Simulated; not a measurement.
# Ga2Cu under pressure: fit and missing row

Ga2Cu, P4/mmm, a = 2.820 Å, c = 5.734 Å. The structure is a COD entry; whether it is the stable form wasn't checked. The program: r2SCAN, PAW, 500 eV, Γ-centred 16×16×8 mesh on 3 atoms, Gaussian smearing 0.10 eV; no spin polarisation. Cell and atoms are relaxed at each pressure, and no other structure is tried, so the rows at high pressure may lie past a change of phase.

| V (Å³/atom) | P (GPa) |
| --- | --- |
| 11.184 | 59.98 |
| ? | 29.99 |
| 13.474 | 15.03 |
| 14.135 | 8.01 |
| 14.747 | 3.00 |
| 15.203 | -0.04 |
| 15.745 | -2.99 |

**Question.** Take V0 = 15.203 Å³/atom, count pressures from its P0 = -0.04 GPa, fit the third-order Birch–Murnaghan form to the other rows, and predict the missing volume.

**Answer.** With the Eulerian strain f = ½[(V0/V)^(2/3) − 1] and y = (P − P0)/[3f(1 + 2f)^(5/2)], the form is the line y = B0 + 1.5 B0 (B0′ − 4) f. Rows (f, y): 0.11356, 105.6; 0.04191, 98.0; 0.02488, 95.5; 0.01025, 94.0; -0.01154, 90.3. Means f = 0.03581, y = 96.680; Σ(Δf)² = 0.009097, ΣΔfΔy = 1.085; the slope is their ratio. y = 92.41 + 119.3 f GPa, so B0 = 92.4 GPa and B0′ = 4 + 2 × (119.3)/(3 × 92.41) = 4.86. P = 29.99 GPa is met at f = 0.07114 (y = 100.90), so V = V0 (1 + 2f)^(−3/2) = 12.453 Å³/atom. The run gave 12.465 Å³/atom, so the fit is 0.012 Å³/atom too low, 0.26 % of the span of the series, against an rms of 0.005 Å³/atom on the fitted rows. The points of y bend away from a line: a fourth-order term fitted to them gives P = 29.93 GPa at this row's volume (the line 29.77, the run 29.99).

Run times: 7 of the runs behind this (inputs of 3 atoms) took 1.8 to 2.4 min of wall time each (median 2.2 min), on one thread of Arm Neoverse V2 or Intel Xeon Platinum 8259CL (Skylake/Cascade Lake). For example: r2SCAN cell relaxation, 2.2 min. Launch command: `dft run input.yaml --threads 1 --pin off --max-ram 2560MiB --backend cpu --events-out ev --progress --plain --runs-dir out`. The hosts were shared, so the times are rough. The program was a development build.
